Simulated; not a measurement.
Write the native input for the program that does the following.

```yaml
Task: relaxation of cell and atoms
Functional: LDA
Potentials_or_basis: built-in PAW
Cutoff: "420 eV (not typed: the program's choice for these potentials)"
k_mesh: 7 × 7 × 4
Occupations: fermi-dirac, width 0.05 eV
Spin: no spin polarisation
```

Crystal: MgTe.

```
Te Mg
1.0
     4.52000    0.00000    0.00000
    -2.26000    3.91443    0.00000
     0.00000    0.00000    7.33000
Te Mg
2 2
Direct
  0.66667 0.33333 0.88500
  0.33333 0.66667 0.38500
  0.66667 0.33333 0.50000
  0.33333 0.66667 0.00000
```

One way to write it, as run:

input.yaml

```yaml
crystal:
  lattice:
    - [4.52, 0.0, 0.0]
    - [-2.26, 3.9144348251, 0.0]
    - [0.0, 0.0, 7.33]
  atoms:
    - { symbol: Te, position: [0.6666666667, 0.3333333333, 0.885] }
    - { symbol: Te, position: [0.3333333333, 0.6666666667, 0.385] }
    - { symbol: Mg, position: [0.6666666667, 0.3333333333, 0.5] }
    - { symbol: Mg, position: [0.3333333333, 0.6666666667, 0.0] }
hamiltonian:
  xc: lda
  pseudopotentials: { kind: paw }
kpoints:
  mp_grid: { grid: [7, 7, 4] }
scf:
  occupations: { method: fermi_dirac, width: 0.05 }
output:
  forces: true
  stress: true
  eigenvalues: true
relax:
  f_tol: 0.01
  max_steps: 40
  cell: { stress_tol: 0.05 }
```

Potentials or basis: built-in PAW.

Run with:

```bash
$ dft run input.yaml --threads 2 --pin off --max-ram 5632MiB --backend cpu --events-out ev --progress --plain --runs-dir out
```

Results of the run:

* Relaxed volume: 32.30 Å³/atom
* Relaxed cell: a = 4.509 Å, b = 4.509 Å, c = 7.337 Å, α = 90.00°, β = 90.00°, γ = 120.00°
* Space group after relaxing (to 0.05 Å): P6_3mc (No. 186)
* Energy gained by relaxing: 3.3 meV/atom
* Ionic steps: 5
* Pressure after relaxing: 0.0 GPa
* Band gap on the k mesh: 2.43 eV, direct

Caveat: odd divisions of the mesh miss points on the zone boundary, where band edges often lie, so the gap on the mesh can be too wide; the plane-wave basis is chosen anew once the cell has moved, so the energies of steps on either side of that aren't comparable; spin-orbit coupling is left out, which moves the levels of the heavy elements; the PAW data sets come from PBE, with cores solved anew for the run's functional, which leaves a small shift of forces and pressure.

Wall time 20 s on 2 threads of Arm Neoverse V2 (shared host), peak memory 0.37 GiB.
